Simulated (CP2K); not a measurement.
Set up this calculation in CP2K 2026.2, as the native input.

| Quantity | Value |
| --- | --- |
| Task | single point |
| Functional | PBE |
| Potentials or basis | GTH_POTENTIALS La GTH-PBE-q11, P GTH-PBE-q5; DZVP-MOLOPT-SR-GTH basis |
| Density cutoff | 6123 eV |
| k mesh | 6 × 6 × 6 |
| Occupations | fermi-dirac, width 0.05 eV |
| Spin | no spin polarisation |
| SCF solver | diagonalisation with k points |
| Quickstep method | GPW |
| EPS_DEFAULT | 1.0E-9 |
| EPS_SCF | 1.0E-6 |
| MAX_SCF | 100 |
| SCF_GUESS | ATOMIC |
| k points reduced by the point group | yes |
| Mesh centred on Gamma | yes |
| CHOLESKY | OFF |
| EPS_EIGVAL | 1.0E-7 |
| MIXING METHOD | BROYDEN_MIXING |
| MIXING ALPHA | 0.4 |
| NBUFFER | 8 |
| NGRIDS | 4 |
| Basis sets | La DZVP-MOLOPT-SR-GTH-q11, P DZVP-MOLOPT-SR-GTH-q5 |
| Potentials | La GTH-PBE-q11 of GTH_POTENTIALS, P GTH-PBE-q5 of GTH_POTENTIALS |
| ADDED_MOS | [15] |
| REL_CUTOFF (Ry) | 60 Ry |
| MIXING BETA (1/bohr) | 1.5 1/bohr |
| CUTOFF of the grids | 450 Ry |

The system is LaP.

```
CELL_PARAMETERS angstrom
4.26032 0.00000 0.00000
2.13016 3.68954 0.00000
2.13016 1.22985 3.47854
ATOMIC_POSITIONS crystal
La 0.00000 0.00000 0.00000
P 0.50000 0.50000 0.50000
```

The input as run:

lap_scf.inp

```
&GLOBAL
  PROJECT lap_scf
  RUN_TYPE ENERGY_FORCE
  PRINT_LEVEL LOW
&END GLOBAL
&FORCE_EVAL
  METHOD QS
  STRESS_TENSOR ANALYTICAL
  &DFT
    BASIS_SET_FILE_NAME BASIS_MOLOPT_UCL
    BASIS_SET_FILE_NAME BASIS_MOLOPT
    POTENTIAL_FILE_NAME GTH_POTENTIALS
    &MGRID
      CUTOFF 450
      REL_CUTOFF 60
      NGRIDS 4
    &END MGRID
    &QS
      METHOD GPW
      EPS_DEFAULT 1.0E-9
    &END QS
    &KPOINTS
      SCHEME MONKHORST-PACK 6 6 6
      GAMMA_CENTERED T
      SYMMETRY T
      SYMMETRY_BACKEND SPGLIB
    &END KPOINTS
    &SCF
      SCF_GUESS ATOMIC
      EPS_SCF 1.0E-6
      MAX_SCF 100
      ADDED_MOS 15
      CHOLESKY OFF
      EPS_EIGVAL 1.0E-7
      &DIAGONALIZATION ON
        ALGORITHM STANDARD
      &END DIAGONALIZATION
      &MIXING ON
        METHOD BROYDEN_MIXING
        ALPHA 0.4
        BETA 1.5
        NBUFFER 8
      &END MIXING
      &SMEAR ON
        METHOD FERMI_DIRAC
        ELECTRONIC_TEMPERATURE [K] 580.226
      &END SMEAR
    &END SCF
    &XC
      &XC_FUNCTIONAL
        &GGA_X_PBE
        &END GGA_X_PBE
        &GGA_C_PBE
        &END GGA_C_PBE
      &END XC_FUNCTIONAL
    &END XC
    &PRINT
      &KPOINTS ON
      &END KPOINTS
      &MULLIKEN ON
      &END MULLIKEN
      &MO ON
        ENERGIES T
        OCCUPATION_NUMBERS T
        &EACH
          QS_SCF 0
        &END EACH
        ADD_LAST NUMERIC
      &END MO
      &LOWDIN ON
      &END LOWDIN
      &HIRSHFELD ON
        SHAPE_FUNCTION DENSITY
      &END HIRSHFELD
    &END PRINT
  &END DFT
  &SUBSYS
    &CELL
      A 4.2603183566 0.0000000000 0.0000000000
      B 2.1301591783 3.6895439251 0.0000000000
      C 2.1301591783 1.2298479750 3.4785353719
      PERIODIC XYZ
    &END CELL
    &COORD
      La  0.0000000000 0.0000000000 0.0000000000
      P   4.2603183566 2.4596959500 1.7392676860
    &END COORD
    &KIND La
      BASIS_SET DZVP-MOLOPT-SR-GTH-q11
      POTENTIAL GTH-PBE-q11
    &END KIND
    &KIND P
      BASIS_SET DZVP-MOLOPT-SR-GTH-q5
      POTENTIAL GTH-PBE-q5
    &END KIND
    &PRINT
      &ATOMIC_COORDINATES ON
      &END ATOMIC_COORDINATES
      &CELL ON
      &END CELL
    &END PRINT
  &END SUBSYS
  &PRINT
    &FORCES ON
    &END FORCES
    &STRESS_TENSOR ON
    &END STRESS_TENSOR
  &END PRINT
&END FORCE_EVAL
```

Potentials or basis: GTH_POTENTIALS La GTH-PBE-q11, P GTH-PBE-q5; DZVP-MOLOPT-SR-GTH basis.

Command:

```bash
$ OMP_NUM_THREADS=1 cp2k.psmp -i lap_scf.inp -o lap_scf.out
```

It gave:

* Pressure: 1.6 GPa
* Band gap on the k mesh: none (metal or under the smearing width)
* Mulliken charges: La +0.53; P -0.53 e
* Hirshfeld charges: La +0.25; P -0.25 e

Caveat: Mulliken charges move with the basis; the basis of atomic orbitals isn't converged, which shifts pressures, moduli and gaps.

Wall time 68 s on 1 thread of Intel(R) Xeon(R) Platinum 8488C (Sapphire Rapids) (shared host), peak memory 0.38 GiB.
